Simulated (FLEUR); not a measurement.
**TiPd: equation of state with SCAN**

The system is TiPd.

```
Pd Ti
1.0
     3.18000    0.00000    0.00000
     0.00000    3.18000    0.00000
     0.00000    0.00000    3.18000
Pd Ti
1 1
Direct
  0.00000 0.00000 0.00000
  0.50000 0.50000 0.50000
```

```yaml
Program: FLEUR MaX-R8.1 (later development tree)
Task: equation of state
Functional: SCAN
Potentials_or_basis: all-electron
Basis: FLAPW
Kmax: 4.56 1/bohr
k_mesh: 8 × 8 × 8
Occupations: fermi-dirac, width 0.05 eV
Spin: no spin polarisation
```

| Property | Result |
| --- | --- |
| Equilibrium volume | 15.51 Å³/atom |
| Bulk modulus | 175 GPa |

Energy against volume, from the lowest point:
```
volume (Å³/atom)  energy (meV/atom)
          15.114               5.57
          15.436               0.00
          16.079              10.32
          16.722              44.64
          17.043              69.10
```

Caveat: the meta-GGA is that of a development version, with a GGA for the radial functions and cores and without core tails.
